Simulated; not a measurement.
CuI, space group P6_3mc, a convergence test of the plane-wave cutoff

Program: an electronic-structure code, Python API.

The cells in order, each with its output:

In [1]:
```python
import warnings

import dft
import matplotlib.pyplot as plt
import numpy as np

warnings.simplefilter("ignore", dft.DeckWarning)
```

In [2]:
```python
vectors = np.array([
    [4.31, 0.0, 0.0],
    [-2.155, 3.73256949, 0.0],
    [0.0, 0.0, 7.09],
])
system = (
    dft.Lattice.of(vectors)
    .atom("Cu", [1 / 3, 2 / 3, 0.0])
    .atom("Cu", [2 / 3, 1 / 3, 0.5])
    .atom("I", [1 / 3, 2 / 3, 0.385])
    .atom("I", [2 / 3, 1 / 3, 0.885])
)
```

In [3]:
```python
[site.symbol for site in system.resolved().sites]
```
Out [3]:
```text
['Cu', 'Cu', 'I', 'I']
```

In [4]:
```python
calculation = system.calculation()
calculation = calculation.functional("PBEsol").kpoints(6, 6, 4)
calculation = calculation.occupations("Methfessel-Paxton")
```

In [5]:
```python
rows = []
for value in [300, 400, 500, 600]:
    r = calculation.basis(value).run(threads=1).report
    rows.append((value, r["free_energy_ev"] / len(r["lattice"]["sites"]), r["n_iterations"], r["n_pw"]))
```

In [6]:
```python
print(" cutoff (eV)   F/atom (eV)    iterations   plane waves")
for row in rows:
    print(f"{str(row[0]):>12s}  {row[1]:12.5f}  {row[2]:12d}  {row[3]:12d}")
```
```text
 cutoff (eV)   F/atom (eV)    iterations   plane waves
         300   -7010.45930             8          1317
         400   -7010.61242             8          2057
         500   -7010.61487             8          2875
         600   -7010.61520             8          3803
```

In [7]:
```python
# the last row is the reference
for row in rows[:-1]:
    shift = 1000 * (row[1] - rows[-1][1])
    print(f"{row[0]}: {shift:+.2f} meV/atom" + ("  (within 1 meV)" if abs(shift) < 1 else ""))
plt.figure(figsize=(4.5, 3))
plt.plot([str(row[0]) for row in rows], [1000 * (row[1] - rows[-1][1]) for row in rows], "o-")
plt.xlabel("cutoff (eV)")
plt.ylabel("F - F(last) (meV/atom)")
plt.tight_layout()
plt.savefig("ecut.png", dpi=100)
```
```text
300: +155.90 meV/atom
400: +2.78 meV/atom
500: +0.32 meV/atom  (within 1 meV)
```

From 500 eV on it stays within 1 meV an atom of the value at 600 eV; the first row (300 eV) is off by 155.9 meV and the last but one by 0.32 meV. The energy falls steadily, as expected when plane waves are added. The last run costs about 2.1 times the first.

Caveats:
- Without a Hubbard U or exact exchange, semilocal functionals often make such 3d compounds metallic or too weakly gapped.
- The starting cell is as deposited in a crystallographic database; the results hold for this polymorph, which needn't be the stable one.
- Shifts are counted from the last row, which is itself no proven limit.
- The script silences the warnings on its input, which a real study should read.
- Finished in 37 s on 1 thread of Arm Neoverse V1 (shared host), peak memory 0.54 GiB.
